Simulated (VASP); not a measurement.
# AgI (P6_3mc) in VASP: further runs, part 2 of 2

VASP 6.6.1. Earlier steps stand in the parts before.

### Step 3. Single point, r2SCAN

This run uses another cell than the first one, of 34.30 Å³/atom.

File POSCAR:

```
AgI
1.0
    4.5900000000      0.0000000000      0.0000000000
   -2.2950000000      3.9750566034      0.0000000000
    0.0000000000      0.0000000000      7.5200000000
I Ag
2 2
Direct
    0.3333333333      0.6666666667      0.5000000000
    0.6666666667      0.3333333333      0.0000000000
    0.3333333333      0.6666666667      0.1300000000
    0.6666666667      0.3333333333      0.6300000000
```

File INCAR.step1:

```
ALGO     = Normal         # electronic algorithm
EDIFF    = 1E-4           # SCF threshold, eV
ENCUT    = 520            # plane-wave cutoff, eV
GGA      = PE             # functional
ISMEAR   = -1             # smearing method
LASPH    = T              # aspherical terms in the spheres
LCHARG   = F              # write CHGCAR
LREAL    = F              # projectors in reciprocal space
LWAVE    = T              # write WAVECAR
NBANDS   = 26             # bands
NELM     = 60             # most SCF steps
PREC     = Accurate       # precision mode
SIGMA    = 0.05           # smearing width, eV
```

File INCAR.step2:

```
ALGO     = Normal         # electronic algorithm
EDIFF    = 1E-6           # SCF threshold, eV
ENCUT    = 520            # plane-wave cutoff, eV
ISIF     = 2              # what is computed and relaxed
ISMEAR   = -1             # smearing method
ISTART   = 1            
LASPH    = T              # aspherical terms in the spheres
LCHARG   = F              # write CHGCAR
LMIXTAU  = T            
LREAL    = F              # projectors in reciprocal space
LWAVE    = F              # write WAVECAR
METAGGA  = R2SCAN         # meta-GGA
NBANDS   = 26             # bands
NELM     = 60             # most SCF steps
PREC     = Accurate       # precision mode
SIGMA    = 0.05           # smearing width, eV
```

File KPOINTS:

```
k-points
0
Gamma
  6 6 3
```

Potentials or basis: VASP PAW PBE potentials, release 64 (I, Ag).

Launch:

```bash
$ cat potpaw_PBE.64/I/POTCAR potpaw_PBE.64/Ag/POTCAR > POTCAR
$ cp INCAR.step1 INCAR
$ mpirun -np 1 vasp_std > vasp.out
$ cp INCAR.step2 INCAR
$ mpirun -np 1 vasp_std > vasp.out
```

OUTCAR:

```text
EDIFF = 1E-6
   ENCUT = 520
   ISIF = 2
   ISMEAR = -1
   ISTART = 1
   LASPH = T
   LREAL = F
   METAGGA = R2SCAN
   NELM = 60
   PREC = Accurate

 ion  position               nearest neighbor table
   1  0.333  0.667  0.500-   3 2.78   4 2.82   4 2.82   4 2.82
   2  0.667  0.333  0.000-   4 2.78   3 2.82   3 2.82   3 2.82
   3  0.333  0.667  0.130-   1 2.78   2 2.82   2 2.82   2 2.82
   4  0.667  0.333  0.630-   2 2.78   1 2.82   1 2.82   1 2.82

  LATTYP: Found a hexagonal cell.
 ALAT       =     4.5900000000
 C/A-ratio  =     1.6383442266

  Lattice vectors:

 A1 = (   4.5900000000,   0.0000000000,   0.0000000000)
 A2 = (  -2.2950000000,   3.9750566034,   0.0000000000)
 A3 = (   0.0000000000,   0.0000000000,   7.5200000000)

Analysis of symmetry for initial positions (statically):
=====================================================================
 Subroutine PRICEL returns:
 Original cell was already a primitive cell.

 Routine SETGRP: Setting up the symmetry group for a
 hexagonal supercell.

 Subroutine GETGRP returns: Found 12 space group operations
 (whereof  6 operations were pure point group operations)
 out of a pool of 24 trial point group operations.

The static configuration has the point symmetry C_3v.
 The point group associated with its full space group is C_6v.

Analysis of symmetry for dynamics (positions and initial velocities):
=====================================================================
 Subroutine PRICEL returns:
 Original cell was already a primitive cell.

 Routine SETGRP: Setting up the symmetry group for a
 hexagonal supercell.

 Subroutine GETGRP returns: Found 12 space group operations
 (whereof  6 operations were pure point group operations)
 out of a pool of 24 trial point group operations.

The dynamic configuration has the point symmetry C_3v.
 The point group associated with its full space group is C_6v.
[... 108 lines left out ...]
   EFERMI_NEDOS =   21; number of points for ismear=-14 and -15
   IALGO  =     38    algorithm
   IMIX   =      4    mixing-type and parameters
     AMIX     =   0.40;   BMIX     =  1.00
     AMIX_MAG =   1.60;   BMIX_MAG =  1.00
  volume/ion in A,a.u.               =      34.30       231.48
  Fermi-wavevector in a.u.,A,eV,Ry     =   1.048056  1.980538 14.944923  1.098421
  Thomas-Fermi vector in A             =   2.182962
   LORBIT       =      0    0 simple, 1 ext, 2 COOP (PROOUT), +10 PAW based schemes
   METAGGA = R2SCAN    functional components
   LHFCALC =     F    Hartree Fock is set to
   AEXX    =    0.0000 exact exchange contribution
   IVDW    =     0    specifies the selected vdW correction
   LEPSILON=     F    determine dielectric tensor
   LRPA    =     F    only Hartree local field effects (RPA)
 non-spin polarized calculation
  energy-cutoff  :      520.00
  volume of cell :      137.21
 maximum number of plane-waves:      3717
 NGX is ok and might be reduce to    36
   NGX = 17   NGY = 17   NGZ = 27

 number of electron      36.0000011 magnetization

 Free energy of the ion-electron system (eV)
  ---------------------------------------------------
  ext. energy  EPLUGINS =         0.00000000
  ---------------------------------------------------
  free energy    TOTEN  =       -93.03399768 eV

  energy without entropy =      -93.03399767  energy(sigma->0) =      -93.03399767

 E-fermi :   3.7932     XC(G=0):  -8.9315

 val. band max:        2.8482013875   @ k =   0.0000   0.0000   0.0000
 cond. band min:       4.6883641478   @ k =   0.0000   0.0000   0.0000
 fundamental gap:      1.8401627603
 Fermi energy:         3.7931935663

 k-point     1 :       0.0000    0.0000    0.0000
  band No.  band energies     occupation
      1     -10.3453      2.00000
      2     -10.0389      2.00000
      3      -1.5000      2.00000
      4      -1.4219      2.00000
      5      -1.4219      2.00000
      6      -1.4099      2.00000
[... 395 lines left out ...]
     25      11.4735      0.00000
     26      11.6078      0.00000

------------------------ aborting loop because EDIFF is reached ----------------------------------------

  FORCE on cell =-STRESS in cart. coord.  units (eV):
  Direction    XX          YY          ZZ          XY          YZ          ZX
  --------------------------------------------------------------------------------------
  -------------------------------------------------------------------------------------
  Total        0.7409182      0.7409182      1.2521568      0.0000000      0.0000000      0.0000000
  in kB        8.6518104      8.6518104     14.6216190      0.0000000      0.0000000      0.0000000
  external PRESSURE =      10.6417466 kB  Pullay stress =       0.0000000 kB

 VOLUME and BASIS-vectors are now :
 -----------------------------------------------------------------------------
  energy-cutoff  :      520.00
  volume of cell :      137.21
      direct lattice vectors                 reciprocal lattice vectors
     4.590000000  0.000000000  0.000000000     0.217864924  0.125784372  0.000000000
    -2.295000000  3.975056603  0.000000000     0.000000000  0.251568745  0.000000000
     0.000000000  0.000000000  7.520000000     0.000000000  0.000000000  0.132978723

 POSITION                                       TOTAL-FORCE (eV/Angst)
 -----------------------------------------------------------------------------------
     -0.00000      2.65004      3.76000         0.000000     -0.000000      0.079556
      2.29500      1.32502      0.00000        -0.000000      0.000000      0.079556
     -0.00000      2.65004      0.97760         0.000000     -0.000000     -0.079556
      2.29500      1.32502      4.73760        -0.000000      0.000000     -0.079556
 -----------------------------------------------------------------------------------
    total drift:                                0.000000     -0.000000     -0.000752

  FREE ENERGIE OF THE ION-ELECTRON SYSTEM (eV)
  ---------------------------------------------------
  free  energy   TOTEN  =       -93.0339976751 eV

  energy  without entropy=      -93.0339976745  energy(sigma->0) =      -93.03399767
```

OUTCAR.step1:

```text
EDIFF = 1E-4
   ENCUT = 520
   GGA = PE
   ISMEAR = -1
   LASPH = T
[... 623 lines left out ...]
     -0.00000      2.65004      3.76000         0.000000     -0.000000      0.081604
      2.29500      1.32502      0.00000        -0.000000     -0.000000      0.081604
     -0.00000      2.65004      0.97760        -0.000000      0.000000     -0.081604
      2.29500      1.32502      4.73760         0.000000      0.000000     -0.081604
 -----------------------------------------------------------------------------------
    total drift:                                0.000000      0.000000      0.000382

  FREE ENERGIE OF THE ION-ELECTRON SYSTEM (eV)
  ---------------------------------------------------
  free  energy   TOTEN  =        -9.5340331926 eV

  energy  without entropy=       -9.5340331426  energy(sigma->0) =       -9.53403317
```

Run time: 4.4 min. Hardware: 1 thread of AMD EPYC 7R43 (Zen 3), shared host; peak memory 0.26 GiB.

Results:

| Quantity | Value |
| --- | --- |
| Free energy | -93.0340 eV |
| Pressure | 1.1 GPa |
| Largest force | 0.080 eV/Å |
| Band gap on the k mesh | 1.84 eV |

Forces on the atoms (eV/Å):
```
I    0.000  0.000  0.080
I    0.000  0.000  0.080
Ag   0.000  0.000 -0.080
Ag   0.000  0.000 -0.080
```

Caveat: the PAW data sets were made with another functional, which shifts forces and pressure a little; spin-orbit coupling is left out, which moves the levels of the heavy elements. r2SCAN opens gaps a little over a GGA but as a rule still falls short of measured ones.
